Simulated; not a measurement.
# Fixed-spin-moment curve of HfPt (Pm-3m)

Geometry: a structure as deposited in COD; nothing is relaxed.

Functional, mesh and filling: PBE, 10×10×10 k mesh, Fermi–Dirac smearing of 0.05 eV. PAW means the program on its default frozen-core files; LAPW is all-electron LAPW. Site moments are integrated in spheres about the atoms, whose radii differ between the methods.

The reference run was typed so:

```yaml
crystal:
  lattice:
    - [3.23, 0.0, 0.0]
    - [0.0, 3.23, 0.0]
    - [0.0, 0.0, 3.23]
  atoms:
    - { symbol: Hf, position: [0.0, 0.0, 0.0], spin: 0.6 }
    - { symbol: Pt, position: [0.5, 0.5, 0.5], spin: 0.6 }
magnetization:
  spin_polarized: true
kpoints:
  mp_grid: { grid: [10, 10, 10] }
scf:
  occupations: { method: fermi_dirac, width: 0.05 }
  lower_state_search: "off"
hamiltonian:
  xc: pbe
  pseudopotentials: { kind: paw }
output:
  forces: true
  stress: true
  eigenvalues: true
  populations: true
  dos: { projected: true, de: 0.1, e_range: [-8, 5] }
  write_density: true
  write_potential: true
  elf: true
  volumetric_format: npy
```

Command: `dft run input.yaml --threads 1 --pin off --max-ram 3072MiB --backend cpu --events-out ev --progress --plain --runs-dir out`

The input for «total moment held at 2.4 μB» by PAW differs from it in these lines, output keys apart:

```diff
-    - { symbol: Hf, position: [0.0, 0.0, 0.0], spin: 0.6 }
-    - { symbol: Pt, position: [0.5, 0.5, 0.5], spin: 0.6 }
+    - { symbol: Hf, position: [0.0, 0.0, 0.0], spin: 1.2 }
+    - { symbol: Pt, position: [0.5, 0.5, 0.5], spin: 1.2 }
+  initial_magnetization: 2.4
+  spin_locking: { lock_magnetization: hard }
```

The input for «total moment held at 3.2 μB» by LAPW differs from it in these lines, output keys apart:

```diff
-    - { symbol: Hf, position: [0.0, 0.0, 0.0], spin: 0.6 }
-    - { symbol: Pt, position: [0.5, 0.5, 0.5], spin: 0.6 }
+    - { symbol: Hf, position: [0.0, 0.0, 0.0], spin: 1.6 }
+    - { symbol: Pt, position: [0.5, 0.5, 0.5], spin: 1.6 }
+  initial_magnetization: 3.2
+  spin_locking: { lock_magnetization: hard }
-  pseudopotentials: { kind: paw }
+  pseudopotentials: { kind: all_electron, lapw: { basis_error: 0.001 } }
```

The total moment M of the cell is held by giving each spin its own Fermi level. Half their difference over μB is the field that would hold M, so μB·B = dF/dM. Energies count from each method's free run. The held moment starts spread evenly over Hf1, Pt2.

The free PAW run: The moments died out: the run ends unmagnetised.

```
M (μB/cell)  ΔF PAW (meV/cell)  ΔF LAPW (meV/cell)  B, PAW (T)  largest site moment, PAW (μB)  pressure, PAW (GPa)
       0.00                0.0                 0.0           –                           0.00                 20.9
       0.40              +41.7               +41.7       +3569                           0.16                 21.0
       0.80             +157.0                   –       +6058                           0.30                 21.5
       1.20             +322.9              +322.6       +8538                           0.44                 22.1
       1.80             +766.2                   –      +17398                           0.62                 23.4
       2.40            +1449.4                   –      +23981                           0.80                 25.8
       3.20            +2881.1             +2877.3      +36952                           1.07                 30.9
```

Separate runs put a uniform field on the spins (g = 2):

| field (T) | M PAW (μB/cell) | M LAPW (μB/cell) |
| --- | --- | --- |
| 200 | 0.025 | 0.025 |
| 1000 | 0.115 | 0.115 |
| 3000 | 0.335 | 0.335 |

The runs typed with the search for lower states off end where their start leads. Spin–orbit coupling is left out although heavy atoms are present. The magnetic state is the one that this cell and start allow. It needn't be the compound's measured order, which may need a larger cell or be absent.

Run times: 20 timed runs behind this (inputs of 2 atoms) needed 3.5 s to 1.7 min of wall time each (median 12 s), on one thread of Arm Neoverse V1. The hosts were shared with other jobs. The program was a development build.
